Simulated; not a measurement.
## Li3Au: parities and Z2 indices — the program, plane waves and PAW

Space group Fm-3m (No. 225), 4 atoms in the cell of the first input below: a = 4.456 Å, b = 4.456 Å, c = 4.456 Å, α = 60.00°, β = 60.00°, γ = 60.00°.

The structure is a measured one, not always of the ambient phase, taken without relaxation (pressure -0.1 GPa with this functional, without spin–orbit coupling). Functional: PBE.

Input:

```yaml
crystal:
  lattice:
    - [0.0, 3.1509999345, 3.1509999345]
    - [3.1509999345, 0.0, 3.1509999345]
    - [3.1509999345, 3.1509999345, 0.0]
  atoms:
    - { symbol: Li, position: [0.25, 0.25, 0.25] }
    - { symbol: Li, position: [0.75, 0.75, 0.75] }
    - { symbol: Li, position: [0.5, 0.5, 0.5] }
    - { symbol: Au, position: [0.0, 0.0, 0.0] }
basis:
  ecutwfc: 420
  ecutrho_ratio: 4
kpoints:
  mp_grid: { grid: [6, 6, 6] }
hamiltonian:
  xc: pbe
scf:
  occupations: { method: gaussian, width: 0.05 }
output:
  forces: true
  stress: true
  eigenvalues: true
  populations: true
  topological_invariants: true
magnetization:
  noncollinear: true
  spin_orbit: true
```

```bash
dft run input.yaml --threads 8 --pin off --max-ram 15360MiB --backend cpu --events-out ev --progress --plain --runs-dir out
```

Time: 13 s on 8 threads of Intel(R) Xeon(R) Platinum 8488C (Sapphire Rapids), with other jobs on the host, peak memory 1.1 GiB.

Without spin–orbit coupling the gap on a 10×10×10 mesh is 0.00 eV (the bands touch or overlap there). With it, in a separate run (self-consistent on 8×8×8), the bands overlap in energy by 3.99 eV (an overlap on a mesh is a lower bound, as the extrema may lie between its points). The indices are those of the lowest 28 bands, and their direct separation from the next band is open.

Odd-parity bands among them at the eight time-reversal-invariant momenta (inversion centre at 0.000 0.000 0.000):

```json
{"k": "0.0 0.0 0.0", "odd bands": "10"}
{"k": "0.0 0.0 0.5", "odd bands": "12"}
{"k": "0.0 0.5 0.0", "odd bands": "12"}
{"k": "0.0 0.5 0.5", "odd bands": "10"}
{"k": "0.5 0.0 0.0", "odd bands": "12"}
{"k": "0.5 0.0 0.5", "odd bands": "10"}
{"k": "0.5 0.5 0.0", "odd bands": "10"}
{"k": "0.5 0.5 0.5", "odd bands": "12"}
```

What are the Z2 indices by the rule of Fu and Kane?

Each Kramers pair counts once, so δ = (−1)^(odd bands / 2): −, +, +, −, +, −, −, +. The product of all eight gives ν0, the products over the planes k_i = 1/2 the weak indices: (0;000). The Wilson-loop planes give (0;000).

The cell is scaled in volume by 0.96 and 1.05 with the atoms carried along. Do the indices change?

No.

```tsv
volume ratio	pressure with spin–orbit coupling (GPa)	smallest direct separation sampled (eV)	at k	separation	Z2
0.96	1.0	0.291	0.30 0.65 0.65	open	(0;000)
1.00	-0.5	0.280	0.30 0.65 0.65	open	(0;000)
1.05	-2.0	0.247	0.01 0.35 0.66	open	(0;000)
```

Caveats: Z2 indices don't see topology that rests on crystal symmetry, and an even number of inversions cancels; bands overlap in energy, so the bands counted are not the filled states; the k-mesh was not tested.

Li3Au is a metal with trivial Z2 indices, despite the large spin–orbit coupling of gold. The electrons donated by lithium more than fill the relativistically stabilised Au 6s shell, and the remainder probably enters broad bands of mixed Au 6p and Li s character. The wide dispersion of such bands would explain the overlap of 3.99 eV, which leaves them partly filled and coexists with a direct separation at each k.

The trivial result owes much to the cubic lattice. The equivalent L points cancel in the strong index, and each weak-index plane contains L and X points in pairs, so the weak indices must vanish. Only the relative parity of Γ and X can make the strong index nontrivial, and here both have 10 odd bands. An odd number of parity exchanges between Kramers pairs across the separation at Γ, or at every X point, would therefore be needed to change the class. The volume changes sampled produce no such change, although the smallest separation found narrows from 0.291 to 0.247 eV on expansion.
